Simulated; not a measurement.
Start of a relaxation, Li over the place (0/3, 0/3) of the surface cell, counted from the highest slab atom, its height relaxed (BN, P6_3/mmc (No. 194), (0 0 1) face):

```xyz
25
Lattice="5.0129 0.0000 0.0000 -2.5064 4.3413 0.0000 0.0000 0.0000 25.6168" Properties=species:S:1:pos:R:3 pbc="T T T"
B     0.0000    1.4471    8.5000
B    -1.2532    3.6177    8.5000
B     2.5064    1.4471    8.5000
B     1.2532    3.6177    8.5000
N     1.2532    0.7235    8.5000
N     0.0000    2.8942    8.5000
N     3.7597    0.7235    8.5000
N     2.5064    2.8942    8.5000
B     1.2532    0.7235   11.8084
B     0.0000    2.8942   11.8084
B     3.7597    0.7235   11.8084
B     2.5064    2.8942   11.8084
N     0.0000    1.4471   11.8084
N    -1.2532    3.6177   11.8084
N     2.5064    1.4471   11.8084
N     1.2532    3.6177   11.8084
B     0.0000    1.4471   15.1168
B    -1.2532    3.6177   15.1168
B     2.5064    1.4471   15.1168
B     1.2532    3.6177   15.1168
N     1.2532    0.7235   15.1168
N     0.0000    2.8942   15.1168
N     3.7597    0.7235   15.1168
N     2.5064    2.8942   15.1168
Li    0.0000    1.4471   17.2368
```

Method: DFT PBE+D3(BJ), scalar-relativistic, plane waves, PAW. Settings: cutoff 420 eV, Γ-centred mesh 6×6×1 on the computed 25-atom cell, Gaussian smearing of 0.05 eV; collinear spin. A dipole correction removes the field between periodic images along c.

Atoms 1, 2, 3, 4, 5, 6, 7, 8, 9, 10, 11, 12, 13, 14, 15, 16, 17, 18, 19, 20, 21, 22, 23, 24 (counted from 1) are held. Atom 25 may move along c only. The cell is fixed. Force threshold 0.02 eV/Å.

Q: Where does it end?

A: The energy falls by 0.744 eV in 10 steps, to:

```xyz
25
Lattice="5.0129 0.0000 0.0000 -2.5064 4.3413 0.0000 0.0000 0.0000 25.6168" Properties=species:S:1:pos:R:3 pbc="T T T"
B     0.0000    1.4471    8.5000
B    -1.2532    3.6177    8.5000
B     2.5064    1.4471    8.5000
B     1.2532    3.6177    8.5000
N     1.2532    0.7235    8.5000
N     0.0000    2.8942    8.5000
N     3.7597    0.7235    8.5000
N     2.5064    2.8942    8.5000
B     1.2532    0.7235   11.8084
B     0.0000    2.8942   11.8084
B     3.7597    0.7235   11.8084
B     2.5064    2.8942   11.8084
N     0.0000    1.4471   11.8084
N    -1.2532    3.6177   11.8084
N     2.5064    1.4471   11.8084
N     1.2532    3.6177   11.8084
B     0.0000    1.4471   15.1168
B    -1.2532    3.6177   15.1168
B     2.5064    1.4471   15.1168
B     1.2532    3.6177   15.1168
N     1.2532    0.7235   15.1168
N     0.0000    2.8942   15.1168
N     3.7597    0.7235   15.1168
N     2.5064    2.8942   15.1168
Li    0.0000    1.4471   18.3353
```

The end is the local minimum or symmetric point that this start leads to.

An atom lies near a switch of its D3 coefficient C6 between reference coordination numbers, so the dispersion energy changes steeply there and can make or shift the minimum.

Cost: 1 run of about 16 core-minutes, on Arm Neoverse V1 (shared hosts).